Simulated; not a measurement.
# Bi on a Ga site in GaN, calculated

Computed with a plane-wave PAW code (scalar-relativistic, PAW set soft_2): PBEsol, no spin polarisation, 420 eV cutoff, k-mesh 2×2×2 shifted by half a step.

The relaxed host crystal (Kohn–Sham gap 1.88 eV):

```cif
data_structure
_symmetry_space_group_name_H-M 'P 1'
_symmetry_Int_Tables_number 1
_cell_length_a 3.1828
_cell_length_b 3.1828
_cell_length_c 5.1852
_cell_angle_alpha 90.000
_cell_angle_beta 90.000
_cell_angle_gamma 120.000
_cell_volume 45.49
loop_
_atom_site_label
_atom_site_type_symbol
_atom_site_fract_x
_atom_site_fract_y
_atom_site_fract_z
_atom_site_occupancy
Ga1 Ga 0.66667 0.33333 0.49917 1
Ga2 Ga 0.33333 0.66667 0.99917 1
N1 N 0.66667 0.33333 0.87583 1
N2 N 0.33333 0.66667 0.37583 1
```

Supercell of 36 atoms, rows of the matrix [[2,1,-1],[-1,-2,-1],[-1,1,-1]] times the cell vectors; Bi on a Ga site at (0.667, 0.333, 0.499) in fractions of the cell above. Atoms are relaxed at the host's cell.

Distances from the Bi atom (Å), by shell of the perfect crystal:

```csv
shell,perfect crystal,"relaxed, charge 0"
4 N,1.95,2.26 (2.24 to 2.30)
12 Ga,3.18,3.24 (3.21 to 3.29)
1 N,3.23,3.27
```

```csv
charge,gap of the cell on the mesh (eV),carriers
0,1.71,none in the bands
```

On this mesh the host's own supercell has a gap of 3.24 eV.

Formation energy of the neutral defect: 4.82 eV, taking atoms from and to the elements' standard states (no corrections for gases), so it belongs to those chemical potentials alone.

Caveats: semilocal functionals make gaps too small, which shifts levels too; small supercell, so energies and levels can be off by tenths of an eV; the atoms kept the symmetry of the start, so a distorted state could lie lower.

Bismuth fits on the gallium site only by pushing its four nitrogen neighbours outward, from 1.95 to about 2.26 Å, while the surrounding Ga shell moves far less. The strain is thus taken up mainly in the first shell, as expected for a much larger cation. The substitution is isovalent: Bi(III) supplies the three electrons that Ga would and keeps its 6s pair, which explains the absence of carriers. The narrow spread of Bi–N distances gives little sign of a strongly off-centre lone pair in this structure.

The gap of 1.71 eV should be compared with 3.24 eV for the host on the same mesh, not with 1.88 eV, so the perturbation is large. It probably reflects an occupied antibonding Bi 6s–N 2p state pushed above the valence band, though the gap alone can't exclude a contribution from empty Bi 6p states. Size mismatch and the cost of replacing strong Ga–N bonds plausibly account for much of the high formation energy. Whether Bi prefers this site to the nitrogen site remains open.

Timing: 4 of the runs behind this (inputs of 4 to 36 atoms) took 1.6 to 32 s of wall time each, on 8 threads of Arm Neoverse V2. For example: PBEsol cell relaxation (4 atoms), 2.7 s; PBEsol single point (36 atoms), 5.1 s; PBEsol relaxation (36 atoms), 32 s. Launch command: `dft run input.yaml --threads 8 --pin off --max-ram 16384MiB --backend cpu --events-out ev --progress --plain --runs-dir out`. Each time covers all that its run computed. The machines were shared with other jobs. The program was a development build.
